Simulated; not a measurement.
# NbB2: from a guess to a relaxed structure, part 2 of 2

The task: take a trial cell of NbB2 to zero force and stress.

DFT PBE, scalar-relativistic, plane waves, PAW. The steps go on from the part before.

### 5 Relaxation on the finer mesh

The end of the coarse run is made exact in the group found at a tolerance of 0.06 Å and reduced to its primitive cell.

Input file input.yaml:

```yaml
crystal:
  lattice:
    - [3.1078516296, 0.0, 0.0]
    - [-1.5539258148, 2.6914784624, 0.0]
    - [0.0, 0.0, 3.3344929632]
  atoms:
    - { symbol: Nb, position: [0.0, 0.0, 0.0] }
    - { symbol: B, position: [0.3333333333, 0.6666666667, 0.5] }
    - { symbol: B, position: [0.6666666667, 0.3333333333, 0.5] }
basis:
  ecutwfc: 420
kpoints:
  mp_grid: { grid: [18, 18, 14] }
hamiltonian:
  xc: pbe
scf:
  occupations: { method: gaussian, width: 0.1 }
output:
  forces: true
  stress: true
  eigenvalues: true
relax:
  adjacent_minimum: "off"
  f_tol: 0.01
  max_steps: 80
  cell: { stress_tol: 0.05 }
```

The run is started by

```console
dft run input.yaml --threads 1 --pin off --max-ram 2560MiB --backend cpu --events-out ev --progress --plain --runs-dir out
```

Log:

```text
Warning: RAYON_NUM_THREADS=1 ignored (pool sized by the plan → 1); use --threads N
Engine: dft, x86_64-unknown-linux-gnu
Pseudopotentials: kind: paw
Pseudopotential: Nb, paw, valence charge 13, recommended cutoff 420 eV (normal), Nb.paw
Pseudopotential: B, paw, valence charge 3, recommended cutoff 420 eV (normal), B.paw
Functional definition: PBE
  parameter kappa = 0.804
  parameter beta = 0.06672455060314922
  exchange = pbe_x(kappa = kappa, mu = beta*pi^2/3)
  correlation = pbe_c(beta = beta)
Crystal: 3 atoms, lattice volume = 27.892 Å³
Basis set: ecut = 420 eV, 551 PW (Γ), exchange–correlation on 48×48×48 points (8 copies of the dense FFT grid, shifted against one another)
Bands: 14, of which v1, the nominal top of the filled ones, is band 10 counted from 1 (9 counted from 0)
Symmetry: 24 space group operations
Space group: P6/mmm (ITA 191), of the structure as read, at distance tolerance 3.0e-5 Å
k-points: 296 of 4536
Non-local potential: Nb, projectors of the file, l = 0: 3, l = 1: 2, l = 2: 2, l = 3: 1
Non-local potential: B, projectors of the file, l = 0: 2, l = 1: 2, l = 2: 1
PAW form: soft (Blöchl's): semilocal exchange-correlation on the pseudo side does not see the compensation charge
PAW one-centre angular grid: Nb, 590 points (default); XC on 64 Gauss nodes
PAW one-centre angular grid: B, 110 points (default); XC on 64 Gauss nodes
Initial density: superposition of atomic densities (neutral atoms: chi_scale 0, normalization atom), corrected by the library's trained network
Initial wavefunctions: pseudopotential atomic-orbital guess
Functional: x = pbe(κ = 0.804, μ = 0.2195149727645171), c = pbe(β = 0.06672455060314922)
SCF iter   1: F=—  HF=-4866.305578 eV  |F-HF|=—  |Δ(HF+E_count)|=         —  Δρ=1.46e-3  dr2=3.40e-4  ethr=1.77e-3  ⟨swp⟩=5.1  Hψ=22099  notcnv=0
preconditioner: auto → none  [metal: Δε(μ)=0.014 eV  Ē_g=9.277 eV  σ=0.100 eV  W_gap=0.08  n_scr=8 (ndim 8)  ℏωp=23.3 eV  f_vac=0.000  D(μ)=1.27/eV (n_scr^D=8)  sad-step TF]
SCF iter   2: F=—  HF=-4866.305355 eV  |F-HF|=—  |Δ(HF+E_count)|=   2.23e-4  Δρ=8.70e-4  dr2=1.55e-4  ethr=1.79e-6  ⟨swp⟩=1.9  Hψ=7433  notcnv=0
SCF iter   3: F=—  HF=-4866.305359 eV  |F-HF|=—  |Δ(HF+E_count)|=   4.17e-6  Δρ=2.59e-4  dr2=1.10e-5  ethr=8.16e-7  ⟨swp⟩=2.0  Hψ=6424  notcnv=0
SCF iter   4: F=—  HF=-4866.305355 eV  |F-HF|=—  |Δ(HF+E_count)|=   3.86e-6  Δρ=8.64e-5  dr2=1.07e-6  ethr=5.80e-8  ⟨swp⟩=2.0  Hψ=6437  notcnv=0
SCF iter   5: F=—  HF=-4866.305355 eV  |F-HF|=—  |Δ(HF+E_count)|=   3.19e-7  Δρ=2.82e-5  dr2=1.24e-7  ethr=5.63e-9  ⟨swp⟩=2.0  Hψ=6848  notcnv=0
SCF iter   6: F=-4866.305355 eV  HF=-4866.305355 eV  |F-HF|=4.92e-9  |Δ(HF+E_count)|=   5.36e-8  Δρ=7.54e-6  dr2=7.34e-9  ethr=5.26e-10  ⟨swp⟩=5.0  Hψ=13559  notcnv=0
SCF 1 converged in 6 iterations: F = -4866.305355 eV  dr2 = 7.34e-9
relax step   1: F+E_penalty+E_count = -4866.30535473 eV  Δ(F+E_penalty+E_count) = +0.000e0 eV  max|allowed force component| = 3.207e-16 eV/Å  Δτ_max = 0.0000 Å  P = -0.383 GPa  Ω = 27.892 Å³  (6 SCF iters, dr2 threshold 1.00e-7 eV, accepted)
Crystal: 3 atoms, lattice volume = 27.831 Å³
Initial density: handed on by an earlier stage of this run
Initial wavefunctions: those handed on with the density
iter 1 solved again at ethr=2.86e-7 eV; its pass at ethr=3.10e-3 eV (dr2=5.44e-5 eV) is discarded
SCF iter   1: F=—  HF=-4866.305575 eV  |F-HF|=—  |Δ(HF+E_count)|=         —  Δρ=3.61e-4  dr2=6.03e-5  ethr=2.86e-7  ⟨swp⟩=2.1  Hψ=25233  notcnv=0
preconditioner: auto → none  [metal: Δε(μ)=0.009 eV  Ē_g=9.302 eV  σ=0.100 eV  W_gap=0.05  n_scr=8 (ndim 8)  ℏωp=23.3 eV  f_vac=0.000  D(μ)=1.27/eV (n_scr^D=8)]
SCF iter   2: F=—  HF=-4866.305561 eV  |F-HF|=—  |Δ(HF+E_count)|=   1.46e-5  Δρ=1.43e-4  dr2=6.25e-6  ethr=2.86e-7  ⟨swp⟩=2.5  Hψ=5494  notcnv=0
iter 3 did not close the SCF: its close was put off for the readings that it lacked (scf_convergence_deferred on its scf_iter line)
SCF iter   3: F=-4866.305559 eV  HF=-4866.305559 eV  |F-HF|=8.31e-8  |Δ(HF+E_count)|=   1.22e-6  Δρ=3.83e-5  dr2=2.48e-7  ethr=3.29e-8  ⟨swp⟩=2.1  Hψ=4970  notcnv=0
iter 4 did not close the SCF: its close was put off for the readings that it lacked (scf_convergence_deferred on its scf_iter line)
SCF iter   4: F=-4866.305559 eV  HF=-4866.305559 eV  |F-HF|=1.18e-11  |Δ(HF+E_count)|=   1.19e-8  Δρ=4.98e-6  dr2=3.21e-9  ethr=1.31e-9  ⟨swp⟩=2.3  Hψ=5963  notcnv=0
iter 5 did not close the SCF: its close was put off for the readings that it lacked (scf_convergence_deferred on its scf_iter line)
SCF iter   5: F=-4866.305559 eV  HF=-4866.305559 eV  |F-HF|=9.09e-13  |Δ(HF+E_count)|=  5.16e-10  Δρ=6.63e-7  dr2=4.93e-11  ethr=1.69e-11  ⟨swp⟩=2.5  Hψ=6919  notcnv=0
SCF iter   6: F=-4866.305559 eV  HF=-4866.305559 eV  |F-HF|=1.82e-12  |Δ(HF+E_count)|=  1.55e-11  Δρ=8.55e-8  dr2=1.16e-12  ethr=1.00e-12  ⟨swp⟩=1.1  Hψ=9881  notcnv=0
SCF 2 converged in 6 iterations: F = -4866.305559 eV  dr2 = 1.16e-12
relax step   2: F+E_penalty+E_count = -4866.30555943 eV  Δ(F+E_penalty+E_count) = -2.047e-4 eV  max|allowed force component| = 1.480e-16 eV/Å  Δτ_max = 0.0000 Å  P = +0.193 GPa  Ω = 27.831 Å³  energy of the carried Pulay correction = +7.523e-5 eV  (6 SCF iters, dr2 threshold 3.00e-7 eV, accepted)
Crystal: 3 atoms, lattice volume = 27.850 Å³
iter 1 solved again at ethr=3.85e-8 eV; its pass at ethr=3.10e-3 eV (dr2=7.32e-6 eV) is discarded
SCF iter   1: F=—  HF=-4866.305551 eV  |F-HF|=—  |Δ(HF+E_count)|=         —  Δρ=1.13e-4  dr2=7.30e-6  ethr=3.85e-8  ⟨swp⟩=2.0  Hψ=25206  notcnv=0
preconditioner: auto → none  [metal: Δε(μ)=0.007 eV  Ē_g=9.294 eV  σ=0.100 eV  W_gap=0.04  n_scr=8 (ndim 8)  ℏωp=23.3 eV  f_vac=0.000  D(μ)=1.28/eV (n_scr^D=8)]
SCF iter   2: F=—  HF=-4866.305549 eV  |F-HF|=—  |Δ(HF+E_count)|=   1.43e-6  Δρ=4.43e-5  dr2=9.32e-7  ethr=3.84e-8  ⟨swp⟩=1.9  Hψ=4889  notcnv=0
iter 3 did not close the SCF: its close was put off for the readings that it lacked (scf_convergence_deferred on its scf_iter line)
SCF iter   3: F=-4866.305549 eV  HF=-4866.305549 eV  |F-HF|=1.15e-8  |Δ(HF+E_count)|=   2.59e-7  Δρ=8.00e-6  dr2=1.90e-8  ethr=4.91e-9  ⟨swp⟩=2.0  Hψ=4834  notcnv=0
iter 4 did not close the SCF: its close was put off for the readings that it lacked (scf_convergence_deferred on its scf_iter line)
SCF iter   4: F=-4866.305549 eV  HF=-4866.305549 eV  |F-HF|=4.91e-11  |Δ(HF+E_count)|=   4.54e-9  Δρ=1.75e-6  dr2=3.78e-10  ethr=9.97e-11  ⟨swp⟩=2.2  Hψ=5593  notcnv=0
iter 5 did not close the SCF: its close was put off for the readings that it lacked (scf_convergence_deferred on its scf_iter line)
SCF iter   5: F=-4866.305549 eV  HF=-4866.305549 eV  |F-HF|=1.64e-11  |Δ(HF+E_count)|=  1.15e-10  Δρ=3.14e-7  dr2=2.50e-11  ethr=1.99e-12  ⟨swp⟩=2.7  Hψ=6726  notcnv=0
SCF iter   6: F=-4866.305549 eV  HF=-4866.305549 eV  |F-HF|=2.73e-12  |Δ(HF+E_count)|=  1.82e-12  Δρ=3.09e-8  dr2=8.41e-14  ethr=1.00e-12  ⟨swp⟩=1.0  Hψ=9686  notcnv=0
SCF 3 converged in 6 iterations: F = -4866.305549 eV  dr2 = 8.41e-14
relax step   3: F+E_penalty+E_count = -4866.30554888 eV  Δ(F+E_penalty+E_count) = +1.055e-5 eV  max|allowed force component| = 1.727e-16 eV/Å  Δτ_max = 0.0000 Å  P = +0.008 GPa  Ω = 27.850 Å³  energy of the carried Pulay correction = +5.182e-5 eV  (6 SCF iters, dr2 threshold 1.44e-7 eV, accepted)
Initial wavefunctions: pseudopotential atomic-orbital guess (no wavefunctions were taken with the density)
iter 1 solved again at ethr=1.96e-8 eV; its pass at ethr=3.10e-3 eV (dr2=3.73e-6 eV) is discarded
SCF iter   1: F=—  HF=-4866.305503 eV  |F-HF|=—  |Δ(HF+E_count)|=         —  Δρ=5.77e-6  dr2=1.08e-9  ethr=1.96e-8  ⟨swp⟩=3.0  Hψ=33119  notcnv=0
preconditioner: auto → none  [metal: Δε(μ)=0.008 eV  Ē_g=9.295 eV  σ=0.100 eV  W_gap=0.05  n_scr=8 (ndim 8)  ℏωp=23.3 eV  f_vac=0.000  D(μ)=1.27/eV (n_scr^D=8)]
SCF iter   2: F=—  HF=-4866.305503 eV  |F-HF|=—  |Δ(HF+E_count)|=   2.51e-7  Δρ=2.87e-6  dr2=2.37e-10  ethr=5.71e-12  ⟨swp⟩=2.6  Hψ=7385  notcnv=0
iter 3 did not close the SCF: its close was put off for the readings that it lacked (scf_convergence_deferred on its scf_iter line)
SCF iter   3: F=-4866.305503 eV  HF=-4866.305503 eV  |F-HF|=2.36e-11  |Δ(HF+E_count)|=   1.28e-9  Δρ=4.19e-7  dr2=8.37e-12  ethr=1.25e-12  ⟨swp⟩=2.0  Hψ=5764  notcnv=0
iter 4 did not close the SCF: its close was put off for the readings that it lacked (scf_convergence_deferred on its scf_iter line)
SCF iter   4: F=-4866.305503 eV  HF=-4866.305503 eV  |F-HF|=1.82e-12  |Δ(HF+E_count)|=  2.46e-11  Δρ=3.97e-8  dr2=2.77e-13  ethr=1.00e-12  ⟨swp⟩=1.0  Hψ=4144  notcnv=0
iter 5 did not close the SCF: its close was put off for the readings that it lacked (scf_convergence_deferred on its scf_iter line)
SCF iter   5: F=-4866.305503 eV  HF=-4866.305503 eV  |F-HF|=0.00e0  |Δ(HF+E_count)|=  9.09e-13  Δρ=5.00e-9  dr2=6.32e-15  ethr=1.00e-12  ⟨swp⟩=1.0  Hψ=4144  notcnv=0
iter 6 did not close the SCF: its close was put off for the readings that it lacked (scf_convergence_deferred on its scf_iter line)
SCF iter   6: F=-4866.305503 eV  HF=-4866.305503 eV  |F-HF|=9.09e-13  |Δ(HF+E_count)|=    0.00e0  Δρ=1.01e-9  dr2=1.30e-16  ethr=1.00e-12  ⟨swp⟩=1.0  Hψ=4144  notcnv=0
SCF iter   7: F=-4866.305503 eV  HF=-4866.305503 eV  |F-HF|=1.82e-12  |Δ(HF+E_count)|=  2.73e-12  Δρ=2.24e-10  dr2=7.26e-18  ethr=1.00e-12  ⟨swp⟩=1.5  Hψ=9729  notcnv=0
SCF 4 converged in 7 iterations: F = -4866.305503 eV  dr2 = 7.26e-18
relax step   4: F+E_penalty+E_count = -4866.30550321 eV  Δ(F+E_penalty+E_count) = +4.567e-5 eV  max|allowed force component| = 1.974e-16 eV/Å  Δτ_max = 0.0000 Å  P = +0.005 GPa  Ω = 27.850 Å³  stress off target by 9.98e-3 GPa  SCF on the basis re-selected at this cell (its energy is not comparable with the rows above)  (7 SCF iters)
basis re-selected at this cell: Δ(F+E_penalty+E_count) = +4.567e-5 eV, ΔP = -0.002 GPa vs the last step (what re-selecting the basis moved, of the pressure what is left beyond the Pulay correction that the steps carried, after the strain that the cell walked since its last selection, with what the two solves' SCF thresholds leave and, on support functions, any second-order correction that the steps lacked; it is no measure of the basis error at this ecutwfc). This SCF's stress stands 9.98e-3 GPa from its target on what of the cell is left free (relax.cell.stress_tol is 5.00e-2 GPa) and its largest allowed force component is 1.97e-16 eV/Å (relax.f_tol is 1.00e-2 eV/Å): within both
SCF converged after 7 iterations
Free energy (F): -4866.305503 eV
Harris-Foulkes:  -4866.305503 eV  (|F-HF|=1.82e-12)
Internal energy: -4866.299130 eV  (E = F + TS)
E sigma→0 (E₀):  -4866.302317 eV
Entropy (-TS):   -0.006373 eV (-2.124 meV/atom)
Fermi energy:    18.360900 eV
--- Per-component energies (eV) ---
  E_band       = -21.279867
  E_kinetic    = 496.973848
  E_local      = -711.634709  (includes V_loc(G=0)·N_el)
  E_nonlocal   = 140.515680
  E_hartree    = 229.067392
  E_xc         = -242.483704
  E_vxc        = -292.909414  (∫ρ·V_xc dr)
  E_paw        = -3230.295443  (= ΣΔE_a)
  E_vpaw       = -112.360061  (= ΣTr[D̂ρ^β])
  E_aug_tail   = 0.000004  (compensation charges beyond the density's cutoff)
  E_ewald      = -1548.442199
  E_smearing   = -0.006373  (= −TS)
  E_closure    = 0.000000  (closes the sum)
  Σ components = -4866.305503   (vs F -4866.305503, Δ=0.00e0)
--- Forces (eV/Å), atoms counted from 1 ---
  atom   1  Nb     0.00000000     0.00000000     0.00000000
  atom   2  B     -0.00000000    -0.00000000    -0.00000000
  atom   3  B      0.00000000     0.00000000     0.00000000
  max |Σ_I F_I| component: 9.25e-17 eV/Å
--- Stress (GPa, compression-positive) ---
        0.009984      -0.000000      -0.000000
       -0.000000       0.009984      -0.000000
       -0.000000      -0.000000      -0.004730
  P = ⅓ Tr σ = 0.0051 GPa (0.051 kbar)
--- Band table (eV; the first three rows and the last of 296) ---
  k-point 0: bands = ["-37.4158", "-13.6002", "-13.1633", "-13.1633", "4.0986", "14.0656", "14.0656", "14.1135", "15.1814", "19.5765", "19.5765", "21.4187", "21.4187", "22.6097"]
  k-point 1: bands = ["-37.4147", "-13.6180", "-13.1619", "-13.1619", "4.1797", "13.7221", "14.1223", "14.1223", "15.5305", "19.2494", "19.2494", "21.2396", "21.2396", "22.6291"]
  k-point 2: bands = ["-37.4117", "-13.6675", "-13.1580", "-13.1580", "4.4158", "13.0007", "14.2918", "14.2918", "16.1460", "18.5932", "18.5932", "20.7491", "20.7491", "22.6244"]
  k-point 295: bands = ["-37.2987", "-13.7545", "-13.6178", "-13.6178", "8.2232", "8.2232", "12.1821", "14.0497", "14.0497", "20.5258", "22.8581", "22.8581", "23.3279", "23.3279"]
--- Relaxed structure (3 steps of the walk, 3 accepted, 1 SCFs on fresh bases) ---
  F+E_penalty+E_count = -4866.30550321 eV   max|allowed force component| = 1.974e-16 eV/Å   (the final SCF, on the basis selected at the relaxed cell)
  cell:  # Å, volume = 27.8498 Å³
    - [3.108829108216764, 1.0526221236907434e-33, 0.0]
    - [-1.554414554108382, 2.692324983740239, -9.107351962622947e-20]
    - [0.0, -1.1283167023942307e-19, 3.3273464175279055]
  atoms:
    - { symbol: Nb, position: [1.9761653999965798e-35, 5.963048349581354e-36, 0.0] }
    - { symbol: B, position: [0.3333333333333333, 0.6666666666666666, 0.5] }
    - { symbol: B, position: [0.6666666666666666, 0.3333333333333333, 0.5] }
```

Wall time 14 s (1 thread of Intel Xeon 6975P-C (Granite Rapids), shared host); peak memory 0.45 GiB.

The steps of the relaxation:

```csv
step,E - E(step 1) (eV/cell),largest force component (eV/Å),pressure (GPa),volume (Å³)
1,0.0000,0.0000,-0.38,27.89
2,-0.0002,0.0000,0.19,27.83
3,-0.0002,0.0000,0.01,27.85
4,-0.0001,0.0000,0.01,27.85
```

Step 1 is the start. Step 4 repeats the geometry before it on a plane-wave basis chosen anew for that cell, so its energy need not be comparable with the rows above.

|  | before | after | change |
| --- | --- | --- | --- |
| a (Å) | 3.108 | 3.109 | 0.0 % |
| b (Å) | 3.108 | 3.109 | 0.0 % |
| c (Å) | 3.334 | 3.327 | -0.2 % |
| volume (Å³/atom) | 9.30 | 9.28 | -0.2 % |
| shortest distance (Å) | 1.794 | 1.795 | 0.0 % |
| space group (0.01 Å) | P6/mmm | P6/mmm | same |

The run keeps the 24 symmetry operations of the start, so it could not have lowered the symmetry.

### 6 The same system, input altered

Input file input.yaml:

```yaml
crystal:
  lattice:
    - [3.1088291082, 0.0, 0.0]
    - [-1.5544145541, 2.6923249837, 0.0]
    - [0.0, 0.0, 3.3273464175]
  atoms:
    - { symbol: Nb, position: [0.0, 0.0, 0.0] }
    - { symbol: B, position: [0.3333333333, 0.6666666667, 0.5] }
    - { symbol: B, position: [0.6666666667, 0.3333333333, 0.5] }
basis:
  ecutwfc: 420
kpoints:
  mp_grid: { grid: [18, 18, 14] }
hamiltonian:
  xc: pbe
scf:
  occupations: { method: gaussian, width: 0.1 }
  convergence: { dr2_threshold: 0.0001 }
output:
  forces: true
  eigenvalues: true
  stress: true
```

The run is started by

```console
dft run input.yaml --threads 1 --pin off --max-ram 2560MiB --backend cpu --events-out ev --progress --plain --runs-dir out
```

Log, shortened:

```text
Warning: scf.convergence.dr2_threshold = 1e-4 eV is looser than this run's default, which is 1e-7 eV or tighter. The error in the forces grows as the threshold's square root, so leave the key out unless less accurate forces are enough
Warning: output.stress: scf.convergence.dr2_threshold = 1e-4 eV is looser than the 3e-10 eV advised for a printed stress (1e-10 eV for each atom of the cell: 3). What an SCF threshold leaves in a stress goes as its square root, and in the free energy as the threshold itself, and one [...]
Warning: RAYON_NUM_THREADS=1 ignored (pool sized by the plan → 1); use --threads N
[...]
[... 4 set-up lines as earlier in the session ...]
[...]
Crystal: 3 atoms, lattice volume = 27.850 Å³
Basis set: ecut = 420 eV, 551 PW (Γ), exchange–correlation on 48×48×48 points (8 copies of the dense FFT grid, shifted against one another)
Bands: 14, of which v1, the nominal top of the filled ones, is band 10 counted from 1 (9 counted from 0)
[... 2 set-up lines as earlier in the session ...]
k-points: 296 of 4536
[...]
SCF iter   1: F=—  HF=-4866.305707 eV  |F-HF|=—  |Δ(HF+E_count)|=         —  Δρ=1.46e-3  dr2=3.54e-4  ethr=1.77e-3  ⟨swp⟩=5.1  Hψ=22084  notcnv=0
[...]
SCF iter   6: F=-4866.305503 eV  HF=-4866.305503 eV  |F-HF|=3.30e-9  |Δ(HF+E_count)|=   4.32e-8  Δρ=6.36e-6  dr2=5.02e-9  ethr=5.23e-10  ⟨swp⟩=2.1  Hψ=13428  notcnv=0
[...]
SCF converged after 6 iterations
Free energy (F): -4866.305503 eV
[...]
E sigma→0 (E₀):  -4866.302317 eV
Entropy (-TS):   -0.006373 eV (-2.124 meV/atom)
Fermi energy:    18.360886 eV
[...]
--- Forces (eV/Å), atoms counted from 1 ---
  atom   1  Nb     0.00000000    -0.00000000     0.00000000
  atom   2  B      0.00000000    -0.00000000     0.00000000
  atom   3  B      0.00000000     0.00000000     0.00000000
[...]
--- Stress (GPa, compression-positive) ---
        0.009672       0.000000       0.000000
        0.000000       0.009672       0.000000
        0.000000       0.000000      -0.005072
  P = ⅓ Tr σ = 0.0048 GPa (0.048 kbar)
--- Band table (eV; the first three rows and the last of 296) ---
  k-point 0: bands = ["-37.4159", "-13.6003", "-13.1633", "-13.1633", "4.0986", "14.0656", "14.0656", "14.1135", "15.1814", "19.5765", "19.5765", "21.4187", "21.4187", "22.6097"]
[...]
```

It took 3 s on 1 thread of Intel Xeon 6975P-C (Granite Rapids), shared host; peak memory 0.41 GiB.

### 7 Can this result be trusted?

The run converged and reported no error, with warnings (force scf threshold loose, stress scf threshold loose). Its log warns: «scf.convergence.dr2_threshold = 1e-4 eV is looser than this run's default, which is 1e-7 eV or tighter. The error in the forces grows as the threshold's square root ...»

The threshold asked is loose, but the program put off the close and ended at dr2 = 5.0e-9, so little accuracy was lost here.

To undo it: delete scf.convergence.dr2_threshold (the default then holds).

| run | ending | energy change | pressure (GPa) | gap (eV) | force (eV/Å) | cycles | time |
| --- | --- | --- | --- | --- | --- | --- | --- |
| step 5 | converged | 0 | 0.0 | 0.00 | 0.00 | - | 14 s |
| altered | converged | 0.0 meV/atom | 0.0 | 0.00 | 0.00 | 6 | 3 s |

Same state: the changed convergence setting leaves the energy within 0.5 meV/atom.

### 8 Summary of results

This closing draws on all 2 parts. Changes of volume or cell count from the first structure of part 1.

| quantity | value |
| --- | --- |
| symmetry at the end (tolerance 0.05 Å) | space group P6/mmm (No. 191) |
| conventional cell | a = 3.109 Å, b = 3.109 Å, c = 3.327 Å, α = 90.00°, β = 90.00°, γ = 120.00° |
| volume | 9.28 Å³/atom |
| energy over the elements | -0.73 eV/atom |
| gap on the mesh | none (metal) |

The space group P6/mmm (No. 191) is kept, and the volume per atom grows by 1.7 % from the first guess. A negative formation energy is needed for stability but isn't enough; other structures and compounds were not set against it here. No finished test with a distortion of lower symmetry is shown, so the end may be a saddle point. Other magnetic orders were not searched. A measured lattice constant a of NbB2 is 3.1125 Å (powder; “Evidence of unconventional superconductivity in the Ni-doped NbB2 system”, 2018, arxiv:1810.09976); the calculated 3.109 Å misses it by -0.1 %. 3 values of this kind are on record (3.1024 to 3.1125 Å); this one was drawn at random among those near their median, those with a stated uncertainty first. That is the cell relaxed with PBE. Against the measured lattice constant c of NbB2, 3.2653 Å (powder; “Evidence of unconventional superconductivity in the Ni-doped NbB2 system”, 2018, arxiv:1810.09976), the calculated 3.327 Å is off by +1.9 %. 2 values of this kind are on record (3.2653 to 3.267 Å); this one was drawn at random, those with a stated uncertainty first. 1 more, off the median of the measured values, is set aside. The calculation is for a static lattice.
